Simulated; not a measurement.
## Si2W as a strained film

Theory: DFT PBEsol, scalar-relativistic, plane waves, PAW. Settings: 420 eV cutoff, 12×12×6 k-mesh, Gaussian smearing of 0.10 eV, no spin polarisation.

Starting point, cell and atoms relaxed:

```
CELL_PARAMETERS angstrom
3.20250 0.00000 0.00000
0.00000 3.20250 0.00000
0.00000 0.00000 7.81573
ATOMIC_POSITIONS crystal
Si 0.00000 0.00000 0.33450
Si 0.50000 0.50000 0.16550
Si 0.50000 0.50000 0.83450
Si 0.00000 0.00000 0.66550
W 0.00000 0.00000 0.00000
W 0.50000 0.50000 0.50000
```

The a-b plane is strained alike in both directions, as on a substrate, while c and the atoms relax within the symmetry that the strain leaves. Stress is positive in compression; energies are free energies at the smearing used, per atom. In a metal the modulus and the response of c depend on the k mesh and the smearing, and in simple metals such as Al they can be off by tens of per cent.

Spin–orbit coupling is left out, which can shift energies with elements as heavy as these.

| strain (%) | c (Å) | σ in plane (GPa) | ΔE (meV/atom) |
| --- | --- | --- | --- |
| -4.5 | 7.9783 | 28.08 | 98.55 |
| -3.0 | 7.9152 | 17.86 | 42.42 |
| -1.5 | 7.8628 | 8.41 | 10.23 |
| +0.0 | 7.8157 | 0.00 | 0.00 |
| +1.5 | 7.7766 | -7.49 | 9.64 |
| +3.0 | 7.7420 | -14.06 | 37.20 |
| +4.5 | 7.7113 | -19.75 | 80.78 |

**Question.** Get the biaxial modulus twice, from the stresses and from the energies of the innermost pair.

**Answer.** From stress: M = −Δσ/Δε = (8.41 − (-7.49)) / 0.030 = 530 GPa. Two in-plane directions each store σε/2, so the energy density is Mε²: M = (mean ΔE)/(V ε²) = 9.93 meV / (13.360 Å³ × 0.015²) × 0.16022 GPa Å³/meV = 529 GPa. The two agree.

**Question.** How well does Mε², with M from the stresses, predict the outermost points?

**Answer.** 89.5 meV predicted against 98.5 computed at -4.5 %; 89.5 meV predicted against 80.8 computed at +4.5 %. Compression costs more than stretching, the usual sign of bonds that stiffen as they shorten.

**Question.** How does c respond, and up to what thickness can a film with 1 % or 2 % misfit stay coherent on a thick substrate?

**Answer.** c answers with ε_c = −0.37 ε. In an isotropic solid that ratio is 2ν/(1 − ν), so ν = r/(2 + r) = 0.16. A film of thickness h stores Mε²h per area, 53.0 mJ/m² per nm at 1 %. The Matthews–Blakeslee balance for pure edge misfit dislocations, h = b/(8πf(1 + ν)) × (ln(h/b) + 1), with b taken as the in-plane vector a = 3.20 Å, solved by iteration, gives 3.8 nm at f = 1 % and 1.3 nm at 2 %. This is an isotropic estimate in which the moduli cancel; the real Burgers vector, glide system, anisotropy and slow kinetics can shift it by a factor of a few, mostly upward.

Wall-clock times with 6 atoms in the input, where recorded: PBEsol single point, 5.8 s on one thread of Intel Xeon 6975P-C (Granite Rapids); PBEsol cell relaxation (6 runs), 62 to 97 s each on one thread of Intel Xeon at 2.7 GHz. Launch command: `dft run input.yaml --threads 1 --pin off --max-ram 2560MiB --backend cpu --events-out ev --progress --plain --runs-dir out`. Each time covers all that its run computed. The hosts were shared with other jobs. The program was a development build.
